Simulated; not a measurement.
CdS:

```
Cd S
1.0
     4.26117    0.00000    0.00000
    -2.13058    3.69028    0.00000
     0.00000    0.00000    5.80417
Cd S
1 1
Cartesian
  0.0000 0.0000 2.5695
  2.1306 1.2301 2.5208
```

Measurements of this composition are mostly on another form, of space group No. 186.

| Property | Result |
| --- | --- |
| Program | unnamed code |
| Task | relaxation of cell and atoms |
| Functional | PBEsol |
| Dispersion | D3(BJ) |
| Potentials or basis | built-in PAW |
| Cutoff | 420 eV (not typed: the program's choice for these potentials) |
| k mesh | 7 × 7 × 5 |
| Occupations | fermi-dirac, width 0.05 eV |
| Spin | no spin polarisation |

At the start: volume 45.64 Å³/atom.

**Question.** Where does the relaxation end?

**Answer.** It ends after 24 steps and the volume is 19.62 Å³/atom (-57.0 %); space group P-6m2 (No. 187, to 0.05 Å).

Step by step:
```csv
step,energy change (eV),largest force (eV/Å),volume (Å³)
1,0.0000,0.0170,91.27
2,-0.0386,0.0032,86.63
3,-0.0470,0.0020,83.71
4,-0.0665,0.0050,79.09
5,-0.0885,0.0083,74.57
6,-0.1137,0.0112,70.25
7,-0.1401,0.0117,66.56
8,-0.1612,0.0170,62.40
9,-0.1667,0.0290,58.03
10,-0.1714,0.0577,58.89
11,-0.1865,0.0163,59.41
12,-0.1926,0.1434,56.27
13,-0.2052,0.0825,50.97
14,-0.2199,0.0386,50.56
15,-0.2300,0.0930,48.47
16,-0.2605,0.2098,45.61
17,-0.3354,0.3654,42.27
18,-0.4188,0.2880,39.86
19,-0.4398,0.0599,39.37
20,-0.4403,0.0832,38.09
21,-0.4426,0.1147,39.93
22,-0.4522,0.0104,39.24
23,-0.4523,0.0008,39.25
24,-0.4502,0.0008,39.25
```

Final structure:
```xyz
2
Lattice="3.6671 0.0000 0.0000 -1.8335 3.1758 0.0000 0.0000 0.0000 3.3702" Properties=species:S:1:pos:R:3 pbc="T T T"
Cd    0.0000    0.0000    2.3202
S     1.8335    1.0586    0.6355
```

Caveat: the volume moved by over 15 %; the plane-wave basis is chosen anew once the cell has moved, so the energies of steps on either side of that aren't comparable; pairwise dispersion overbinds metals, which lowers pressure and volume; the PAW data sets come from PBE, with cores solved anew for the run's functional, which leaves a small shift of forces and pressure.

Timing: the PBEsol+D3(BJ) cell relaxation behind this (2 atoms in its input) took 62 s (wall time) on 2 threads of Arm Neoverse V2, with a peak memory of 0.39 GiB. Launch command: `dft run input.yaml --threads 2 --pin off --max-ram 5632MiB --backend cpu --events-out ev --progress --plain --runs-dir out`. The host was shared with other jobs. The program was a development build.
